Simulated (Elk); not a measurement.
## Bi2Te3 (Tellurobismuthite): band structure with PBEsol

**Experimental background.**

From “Vacancy and Antisite-Induced Ferromagnetism in Liquid-Phase Exfoliated Bi2Te3”, 2024, arxiv:2412.10539, for a bulk crystal of Bi2Te3: band gap 0.17 eV.

The system is Bi2Te3 (Tellurobismuthite).

```xyz
5
Lattice="2.1930 1.2661 10.1657 -2.1930 1.2661 10.1657 0.0000 -2.5323 10.1657" Properties=species:S:1:pos:R:3 pbc="T T T"
Bi    0.0000    0.0000   18.2982
Bi    0.0000    0.0000   12.1988
Te    0.0000    0.0000   24.1079
Te    0.0000    0.0000    6.3891
Te    0.0000    0.0000    0.0000
```

```
Program             : Elk 11.2.3 (patched build)
Task                : band structure
Functional          : PBEsol
Potentials or basis : APW+lo
rgkmax              : 8
k mesh              : 7 × 7 × 7
Occupations         : fermi-dirac, width 0.05 eV
Spin                : no spin polarisation
Band path           : G-L-B1
tasks               : [0, 21]
Muffin-tin radii    : Bi 2.8, Te 2.6 bohr
gmaxvr              : 14
lmaxapw             : 10
lmaxo               : 10
nrmtscf             : 1.5
nempty              : 8
epspot              : 1e-06
epsengy             : 1e-05
maxscl              : 120
tforce              : yes
```

| Quantity | Value |
| --- | --- |
| Largest force | 0.065 eV/Å |
| Band gap on the k mesh | 0.23 eV, direct |
| Band gap along the path | 0.23 eV, direct |

Forces on the atoms (eV/Å):
```
Bi   0.000  0.000 -0.011
Bi   0.000  0.000  0.011
Te   0.000  0.000 -0.065
Te   0.000  0.000  0.065
Te   0.000  0.000  0.000
```

Levels at the corners of the path, in eV from the valence-band top:
| point | band 37 | band 38 | band 39 | band 40 | band 41 | band 42 |
| --- | --- | --- | --- | --- | --- | --- |
| Γ | -0.86 | -0.86 | 0.00 | 0.23 | 0.64 | 0.64 |
| L | -2.43 | -0.91 | -0.51 | 0.53 | 1.05 | 2.74 |
| B1 | -1.96 | -0.98 | -0.78 | 1.17 | 1.43 | 2.52 |

Wall time 80 s on 8 threads of Intel(R) Xeon(R) 6975P-C (Granite Rapids), with other jobs on the host, peak memory 1.2 GiB.

Against the measured gap of Bi2Te3, 0.17 eV (quoted in “Vacancy and Antisite-Induced Ferromagnetism in Liquid-Phase Exfoliated Bi2Te3”, 2024, arxiv:2412.10539), the calculated 0.23 eV is off by +0.06 eV. Spin-orbit coupling on Bi, Te is left out. The value is that of PBEsol, without temperature or zero-point motion.

Caveat: spin-orbit coupling is left out, which as a rule narrows the gap of such compounds by several tenths of an eV; forces at this basis size can be off by some per cent; some core charge leaks from the spheres.
